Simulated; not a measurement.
input.yaml

```yaml
crystal:
  lattice:
    - [2.3392940914, 1.3505920734, 4.921681029]
    - [-2.3392940914, 1.3505920734, 4.921681029]
    - [0.0, -2.7011841467, 4.9216810291]
  atoms:
    - { symbol: Sc, position: [0.0, 0.0, 0.0] }
    - { symbol: Sc, position: [0.5, 0.5, 0.5] }
    - { symbol: B, position: [0.25, 0.25, 0.25] }
    - { symbol: B, position: [0.75, 0.75, 0.75] }
    - { symbol: O, position: [0.9591566758, 0.5408433242, 0.25] }
    - { symbol: O, position: [0.25, 0.9591566758, 0.5408433242] }
    - { symbol: O, position: [0.5408433242, 0.25, 0.9591566758] }
    - { symbol: O, position: [0.0408433242, 0.4591566758, 0.75] }
    - { symbol: O, position: [0.75, 0.0408433242, 0.4591566758] }
    - { symbol: O, position: [0.4591566758, 0.75, 0.0408433242] }
basis:
  ecutwfc: 420
kpoints:
  mp_grid: { grid: [6, 6, 6] }
hamiltonian:
  xc: pbe
scf:
  occupations: { method: gaussian, width: 0.02 }
output:
  forces: true
  stress: true
  eigenvalues: true
relax:
  adjacent_minimum: "off"
  f_tol: 0.01
  max_steps: 30
  cell: { stress_tol: 0.1, fix: [volume] }
```

Run as
```bash
dft run input.yaml --threads 2 --pin off --max-ram 5120MiB --backend cpu --events-out ev --progress --plain --runs-dir out
```

Method: DFT PBE, scalar-relativistic, plane waves, PAW.

From the run's log, abridged:

```
Pseudopotentials: kind: paw
Pseudopotential: Sc, paw, valence charge 11, recommended cutoff 420 eV (normal)
Pseudopotential: B, paw, valence charge 3, recommended cutoff 420 eV (normal)
Pseudopotential: O, paw, valence charge 6, recommended cutoff 420 eV (normal)
Functional definition: PBE
Crystal: 10 atoms, lattice volume = 93.298 Å³
Basis set: ecut = 420 eV, 1835 PW (Γ), exchange–correlation on 80×80×80 points (8 copies of the dense FFT grid, shifted against one another)
Bands: 42, of which v1, the nominal top of the filled ones, is band 32 counted from 1 (31 counted from 0)
Symmetry: 12 space group operations
Space group: R-3c (ITA 167), of the structure as read, at distance tolerance 4.5e-5 Å
k-points: 32 of 216
Initial density: superposition of atomic densities (neutral atoms: chi_scale 0, normalization atom), corrected by the library's trained network
Initial wavefunctions: pseudopotential atomic-orbital guess
Functional: x = pbe(κ = 0.804, μ = 0.21951497), c = pbe(β = 0.06672455)
SCF iter   1: F=—  HF=-8002.878000 eV  |F-HF|=—  |Δ(HF+E_count)|=         —  Δρ=1.34e-3  dr2=4.20e-4  ethr=1.77e-3  ⟨swp⟩=6.6  Hψ=5715  notcnv=0
SCF iter   2: F=—  HF=-8002.879258 eV  |F-HF|=—  |Δ(HF+E_count)|=   1.26e-3  Δρ=6.97e-4  dr2=9.44e-5  ethr=6.57e-7  ⟨swp⟩=2.1  Hψ=2666  notcnv=0  defer=113
SCF iter   3: F=—  HF=-8002.879977 eV  |F-HF|=—  |Δ(HF+E_count)|=   7.19e-4  Δρ=1.33e-4  dr2=7.80e-6  ethr=1.48e-7  ⟨swp⟩=2.0  Hψ=1986  notcnv=0  defer=113
SCF iter   4: F=—  HF=-8002.879999 eV  |F-HF|=—  |Δ(HF+E_count)|=   2.15e-5  Δρ=3.46e-5  dr2=9.19e-7  ethr=1.22e-8  ⟨swp⟩=2.0  Hψ=2168  notcnv=0  defer=113
SCF iter   5: F=—  HF=-8002.880000 eV  |F-HF|=—  |Δ(HF+E_count)|=   7.96e-7  Δρ=2.18e-5  dr2=3.20e-7  ethr=1.44e-9  ⟨swp⟩=2.0  Hψ=1986  notcnv=0  defer=113
SCF iter   6: F=-8002.880000 eV  HF=-8002.880000 eV  |F-HF|=6.92e-9  |Δ(HF+E_count)|=   4.12e-8  Δρ=3.66e-6  dr2=7.62e-9  ethr=1.56e-10  ⟨swp⟩=7.1  Hψ=5701  notcnv=0
SCF 1 converged in 6 iterations: F = -8002.880000 eV  dr2 = 7.62e-9
relax step   1: F+E_penalty+E_count = -8002.87999964 eV  Δ(F+E_penalty+E_count) = +0.000e0 eV  max|allowed force component| = 4.139e-1 eV/Å  Δτ_max = 0.0000 Å  P = +19.293 GPa  Ω = 93.298 Å³  fix = [volume]  reactions: volume +19.293 GPa (6 SCF iters, dr2 threshold 1.00e-7 eV, accepted)
Initial density: handed on by an earlier stage of this run
Initial wavefunctions: those handed on with the density
SCF iter   1: F=—  HF=-8002.893601 eV  |F-HF|=—  |Δ(HF+E_count)|=         —  Δρ=1.61e-3  dr2=1.78e-3  ethr=2.93e-6  ⟨swp⟩=2.4  Hψ=6614  notcnv=0
SCF iter   2: F=—  HF=-8002.893210 eV  |F-HF|=—  |Δ(HF+E_count)|=   3.92e-4  Δρ=7.41e-4  dr2=2.76e-4  ethr=2.77e-6  ⟨swp⟩=2.0  Hψ=2053  notcnv=0
SCF iter   3: F=—  HF=-8002.893208 eV  |F-HF|=—  |Δ(HF+E_count)|=   2.04e-6  Δρ=2.50e-4  dr2=3.76e-5  ethr=4.32e-7  ⟨swp⟩=2.5  Hψ=2156  notcnv=0
SCF iter   4: F=—  HF=-8002.893215 eV  |F-HF|=—  |Δ(HF+E_count)|=   7.33e-6  Δρ=6.68e-5  dr2=4.11e-6  ethr=5.88e-8  ⟨swp⟩=2.0  Hψ=2080  notcnv=0
SCF iter   5: F=-8002.893218 eV  HF=-8002.893218 eV  |F-HF|=1.20e-7  |Δ(HF+E_count)|=   2.92e-6  Δρ=1.48e-5  dr2=1.80e-7  ethr=1.56e-9  ⟨swp⟩=5.9  Hψ=5251  notcnv=0
SCF 2 converged in 5 iterations: F = -8002.893218 eV  dr2 = 1.80e-7
relax step   2: F+E_penalty+E_count = -8002.89321790 eV  Δ(F+E_penalty+E_count) = -1.322e-2 eV  max|allowed force component| = 1.523e-1 eV/Å  Δτ_max = 0.0005 Å  P = +18.091 GPa  Ω = 93.298 Å³  energy of the carried Pulay correction = -2.241e-16 eV  fix = [volume]  reactions: volume +18.091 GPa (5 SCF iters, dr2 threshold 1.00e-6 eV, accepted)
SCF iter   1: F=—  HF=-8002.894708 eV  |F-HF|=—  |Δ(HF+E_count)|=         —  Δρ=7.62e-4  dr2=6.38e-4  ethr=1.02e-6  ⟨swp⟩=1.7  Hψ=4770  notcnv=0
SCF iter   2: F=—  HF=-8002.894539 eV  |F-HF|=—  |Δ(HF+E_count)|=   1.70e-4  Δρ=3.00e-4  dr2=8.73e-5  ethr=9.97e-7  ⟨swp⟩=2.2  Hψ=1893  notcnv=0
SCF iter   3: F=—  HF=-8002.894511 eV  |F-HF|=—  |Δ(HF+E_count)|=   2.75e-5  Δρ=9.85e-5  dr2=6.16e-6  ethr=1.36e-7  ⟨swp⟩=2.0  Hψ=1910  notcnv=0
SCF iter   4: F=-8002.894510 eV  HF=-8002.894510 eV  |F-HF|=4.97e-8  |Δ(HF+E_count)|=   1.31e-6  Δρ=2.38e-5  dr2=2.30e-7  ethr=1.56e-9  ⟨swp⟩=6.7  Hψ=5590  notcnv=0
SCF 3 converged in 4 iterations: F = -8002.894510 eV  dr2 = 2.30e-7
relax step   3: F+E_penalty+E_count = -8002.89450986 eV  Δ(F+E_penalty+E_count) = -1.292e-3 eV  max|allowed force component| = 1.303e-2 eV/Å  Δτ_max = 0.0028 Å  P = +17.791 GPa  Ω = 93.298 Å³  fix = [volume]  reactions: volume +17.791 GPa (4 SCF iters, dr2 threshold 1.00e-6 eV, accepted)
SCF iter   1: F=—  HF=-8002.894509 eV  |F-HF|=—  |Δ(HF+E_count)|=         —  Δρ=9.01e-5  dr2=7.32e-6  ethr=1.19e-8  ⟨swp⟩=2.1  Hψ=5823  notcnv=0
SCF iter   2: F=—  HF=-8002.894523 eV  |F-HF|=—  |Δ(HF+E_count)|=   1.44e-5  Δρ=4.23e-5  dr2=1.31e-6  ethr=1.14e-8  ⟨swp⟩=2.4  Hψ=1905  notcnv=0
SCF iter   3: F=—  HF=-8002.894523 eV  |F-HF|=—  |Δ(HF+E_count)|=   1.33e-7  Δρ=1.43e-5  dr2=1.40e-7  ethr=2.05e-9  ⟨swp⟩=2.0  Hψ=1895  notcnv=0
SCF iter   4: F=—  HF=-8002.894523 eV  |F-HF|=—  |Δ(HF+E_count)|=  5.82e-10  Δρ=4.37e-6  dr2=1.38e-8  ethr=2.18e-10  ⟨swp⟩=2.1  Hψ=1901  notcnv=0
SCF iter   5: F=-8002.894523 eV  HF=-8002.894523 eV  |F-HF|=5.15e-10  |Δ(HF+E_count)|=   8.93e-9  Δρ=8.52e-7  dr2=7.01e-10  ethr=1.66e-11  ⟨swp⟩=4.2  Hψ=4059  notcnv=0
SCF 4 converged in 5 iterations: F = -8002.894523 eV  dr2 = 7.01e-10
relax step   4: F+E_penalty+E_count = -8002.89452301 eV  Δ(F+E_penalty+E_count) = -1.314e-5 eV  max|allowed force component| = 2.063e-4 eV/Å  Δτ_max = 0.0004 Å  P = +17.774 GPa  Ω = 93.298 Å³  energy of the carried Pulay correction = +1.494e-16 eV  fix = [volume]  reactions: volume +17.774 GPa (5 SCF iters, dr2 threshold 1.06e-8 eV, accepted)
Initial wavefunctions: pseudopotential atomic-orbital guess (no wavefunctions were taken with the density)
SCF iter   1: F=—  HF=-8002.894606 eV  |F-HF|=—  |Δ(HF+E_count)|=         —  Δρ=1.06e-4  dr2=7.91e-7  ethr=1.34e-8  ⟨swp⟩=3.9  Hψ=9324  notcnv=0
SCF iter   2: F=—  HF=-8002.894659 eV  |F-HF|=—  |Δ(HF+E_count)|=   5.29e-5  Δρ=5.44e-5  dr2=2.11e-7  ethr=1.24e-9  ⟨swp⟩=2.3  Hψ=2096  notcnv=0
SCF iter   3: F=—  HF=-8002.894672 eV  |F-HF|=—  |Δ(HF+E_count)|=   1.27e-5  Δρ=2.50e-6  dr2=3.41e-9  ethr=3.30e-10  ⟨swp⟩=2.0  Hψ=2112  notcnv=0
SCF iter   4: F=-8002.894672 eV  HF=-8002.894672 eV  |F-HF|=1.48e-9  |Δ(HF+E_count)|=  5.77e-10  Δρ=8.08e-7  dr2=1.74e-10  ethr=1.00e-12  ⟨swp⟩=5.6  Hψ=4608  notcnv=0
SCF 5 converged in 4 iterations: F = -8002.894672 eV  dr2 = 1.74e-10
SCF converged after 4 iterations
Free energy (F): -8002.894672 eV
Harris-Foulkes:  -8002.894672 eV  (|F-HF|=1.48e-9)
Internal energy: -8002.894672 eV  (E = F + TS)
E sigma→0 (E₀):  -8002.894672 eV
Fermi energy:    10.015678 eV
--- Per-component energies (eV) ---
  E_band       = -316.338199
  E_kinetic    = 1698.148461
  E_local      = -3525.116801  (includes V_loc(G=0)·N_el)
  E_nonlocal   = 469.631051
  E_hartree    = 1201.286281
  E_xc         = -723.042325
  E_vxc        = -909.320648  (∫ρ·V_xc dr)
  E_paw        = -3018.478322  (= ΣΔE_a)
  E_vpaw       = -452.268418  (= ΣTr[D̂ρ^β])
  E_aug_tail   = 0.015441  (compensation charges beyond the density's cutoff)
  E_ewald      = -4105.338457
  E_smearing   =  0.000000  (= −TS)
--- Forces (eV/Å), atoms counted from 1 ---
  atom   1  Sc     0.00000000     0.00000000     0.00000000
  atom   2  Sc     0.00000000     0.00000000     0.00000000
  atom   3  B      0.00000000     0.00000000     0.00000000
  atom   4  B      0.00000000     0.00000000     0.00000000
  atom   5  O     -0.00045074     0.00000000     0.00000000
  atom   6  O      0.00022537    -0.00039035     0.00000000
  atom   7  O      0.00022537     0.00039035     0.00000000
  atom   8  O      0.00045074     0.00000000     0.00000000
  atom   9  O     -0.00022537     0.00039035     0.00000000
  atom  10  O     -0.00022537    -0.00039035     0.00000000
--- Stress (GPa, compression-positive) ---
       17.793506       0.000000       0.000000
        0.000000      17.793506       0.000000
        0.000000       0.000000      17.735266
  P = ⅓ Tr σ = 17.7741 GPa (177.741 kbar)
--- Band table (eV; the first three rows and the last of 32) ---
  k-point 0: bands = ["-39.3563", "-39.3328", "-18.2133", "-18.2008", "-18.2008", "-18.0447", "-18.0447", "-17.9362", "-11.4068", "-10.1909", "-9.5590", "-9.5590", "-8.8308", "-8.8308", "1.9675", "2.0690", "2.2725", "2.3661", "2.3661", "3.1170", "3.1170", "4.9735", "4.9735", "5.6583", "6.2192", "6.4520", "6.4520", "6.7930", "6.7930", "7.3411", "7.7342", "7.7342", "13.0625", "13.0625", "13.1077", "13.2131", "13.2131", "13.9093", "14.5361", "14.9504", "15.5195", "15.5195"]
  k-point 1: bands = ["-39.3546", "-39.3343", "-18.1963", "-18.1946", "-18.1929", "-18.0631", "-18.0583", "-17.9538", "-11.2666", "-10.3393", "-9.5161", "-9.4151", "-8.9592", "-8.8998", "1.8122", "2.2065", "2.2530", "2.5735", "2.7155", "2.9753", "3.2598", "4.6312", "5.1337", "5.7727", "6.2331", "6.4040", "6.4041", "6.6471", "6.7434", "7.3260", "7.4294", "7.6755", "12.9398", "13.0550", "13.1333", "13.1981", "13.2074", "13.8186", "14.4672", "15.3986", "15.4535", "15.8426"]
  k-point 2: bands = ["-39.3501", "-39.3384", "-18.1807", "-18.1747", "-18.1395", "-18.1048", "-18.0934", "-18.0021", "-10.9383", "-10.5171", "-9.4115", "-9.2879", "-9.2015", "-9.0792", "1.8215", "2.0650", "2.4405", "2.8750", "3.1634", "3.2665", "3.4977", "4.3316", "5.4001", "5.4523", "5.9650", "6.0136", "6.2211", "6.7156", "6.7254", "6.8121", "7.4021", "7.6212", "12.8564", "13.0572", "13.2003", "13.2123", "13.3281", "13.6289", "14.4942", "15.3128", "15.8304", "15.8516"]
  k-point 31: bands = ["-39.3445", "-39.3445", "-18.1251", "-18.1251", "-18.1251", "-18.1251", "-18.0853", "-18.0853", "-10.8101", "-10.8101", "-9.2011", "-9.2011", "-9.2011", "-9.2011", "1.9260", "1.9260", "2.7620", "2.7620", "2.7620", "2.7620", "3.9242", "3.9242", "5.6576", "5.6576", "5.6576", "5.6576", "6.6829", "6.6829", "7.1804", "7.1804", "7.1804", "7.1804", "13.1953", "13.1953", "13.3336", "13.3336", "13.3336", "13.3336", "15.8251", "15.8251", "15.8251", "15.8251"]
--- Relaxed structure (4 steps of the walk, 4 accepted, 1 SCFs on fresh bases) ---
  F+E_penalty+E_count = -8002.89467158 eV   max|allowed force component| = 4.507e-4 eV/Å   (the final SCF, on the basis selected at the relaxed cell)
  cell:  # Å, volume = 93.2983 Å³
    - [2.34954038, 1.35650777, 4.87884793]
    - [-2.34954038, 1.35650777, 4.87884793]
    - [0.0, -2.71301555, 4.87884793]
  atoms:
    - { symbol: Sc, position: [0.0, 0.0, 0.0] }
    - { symbol: Sc, position: [0.49999999, 0.49999999, 0.49999999] }
    - { symbol: B, position: [0.24999999, 0.24999999, 0.24999999] }
    - { symbol: B, position: [0.74999999, 0.74999999, 0.75] }
    - { symbol: O, position: [0.95859132, 0.54140867, 0.25000000] }
    - { symbol: O, position: [0.24999999, 0.95859132, 0.54140867] }
    - { symbol: O, position: [0.54140867, 0.25, 0.95859132] }
    - { symbol: O, position: [0.04140867, 0.45859132, 0.75000000] }
    - { symbol: O, position: [0.75, 0.04140867, 0.45859132] }
    - { symbol: O, position: [0.45859132, 0.74999999, 0.04140867] }
```

The relaxation met its thresholds.

Time: 19 s on 2 threads of Arm Neoverse V2, with other jobs on the host, peak memory 0.45 GiB.